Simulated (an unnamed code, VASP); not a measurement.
MgSi in VASP and in the unnamed code

File INCAR:

```
PREC = Accurate
ENCUT = 600
EDIFF = 1E-6
ISMEAR = -1
SIGMA = 0.05
LREAL = False
LASPH = True
NELM = 60
ALGO = Fast
ISIF = 3
LWAVE = False
LCHARG = False
GGA = B5
ALDAX = 1.0
AGGAX = 1.0
AGGAC = 1.0
ALDAC = 0.0
IVDW = 12
VDW_S6 = 1.0
VDW_S8 = 2.6996
VDW_A1 = 0.4298
VDW_A2 = 4.2359
IBRION = 2
NSW = 40
EDIFFG = -0.01
```

KPOINTS

```
regular mesh
0
Gamma
  9 9 7
```

POSCAR

```
MgSi
1.0
    2.9083940000      0.0000000000      0.0000000000
    0.0000000000      2.9083940000      0.0000000000
    0.0000000000      0.0000000000      4.1034270000
Si Mg
1 1
Direct
    0.5000000000      0.5000000000      0.5000000000
    0.0000000000      0.0000000000      0.0000000000
```

input.yaml

```yaml
crystal:
  lattice:
    - [2.908394, 0.0, 0.0]
    - [0.0, 2.908394, 0.0]
    - [0.0, 0.0, 4.103427]
  atoms:
    - { symbol: Si, position: [0.5, 0.5, 0.5] }
    - { symbol: Mg, position: [0.0, 0.0, 0.0] }
hamiltonian:
  xc: blyp
  pseudopotentials: { kind: paw }
  dispersion: d3bj
kpoints:
  mp_grid: { grid: [9, 9, 7] }
scf:
  occupations: { method: fermi_dirac, width: 0.05 }
output:
  forces: true
  stress: true
  eigenvalues: true
relax:
  f_tol: 0.01
  max_steps: 40
  cell: { stress_tol: 0.05 }
```

The cell comes from a database or a generator and needn't be the stable form of this composition.

Alike in both runs: task relaxation of cell and atoms; functional BLYP; dispersion D3(BJ); k mesh 9 × 9 × 7; occupations fermi-dirac, width 0.05 eV; no spin polarisation.

|  | VASP | unnamed code |
| --- | --- | --- |
| version | VASP 6.6.1 | unnamed code |
| potentials or method | VASP PAW PBE potentials, release 64 (Si, Mg) | unnamed-code PAW |
| plane-wave cutoff (eV) | 600 | 420 |
| valence electrons in the cell | 6 | 14 |

The unnamed code gave:

```
gap on the k mesh at the Fermi level, each at its own relaxed structure (eV) : none
relaxed volume (Å³/atom)                                                     : 16.31
relaxed cell length with the largest relative difference (Å)                 : 3.818
energy change over the relaxation (meV/atom)                                 : -38
```

Task: Which values does VASP return?

Result: gap on the k mesh at the Fermi level, each at its own relaxed structure (eV): none; relaxed volume (Å³/atom): 16.30; relaxed cell length with the largest relative difference (Å): 3.817; energy change over the relaxation (meV/atom): -39.

A gap of «none» marks a metal or a gap that the smearing closes. The two sets of potentials don't hold the same shells in valence.

Caveats: pairwise dispersion overbinds metals, which lowers pressure and volume; the PAW data sets were made with another functional, which shifts forces and pressure a little (VASP); the plane-wave basis is chosen anew once the cell has moved, so the energies of steps on either side of that aren't comparable (unnamed code); the PAW data sets come from PBE, with cores solved anew for the run's functional, which leaves a small shift of forces and pressure (unnamed code).

Run times:

|  | VASP | unnamed code |
| --- | --- | --- |
| wall time | not given | 3.9 s |
| run on | 1 core | 2 threads |
| processor | Intel Xeon 6975P-C (Granite Rapids) | Arm Neoverse V2 |
| launch command | `mpirun -np 1 vasp_std > vasp.out` | `dft run input.yaml --threads 2 --pin off --max-ram 5632MiB --backend cpu --events-out ev --progress --plain --runs-dir out` |

Each run was timed once on a host shared with other jobs, which can slow it. The unnamed code's time covers its whole relaxation, of 6 steps. The unnamed code was a development build.
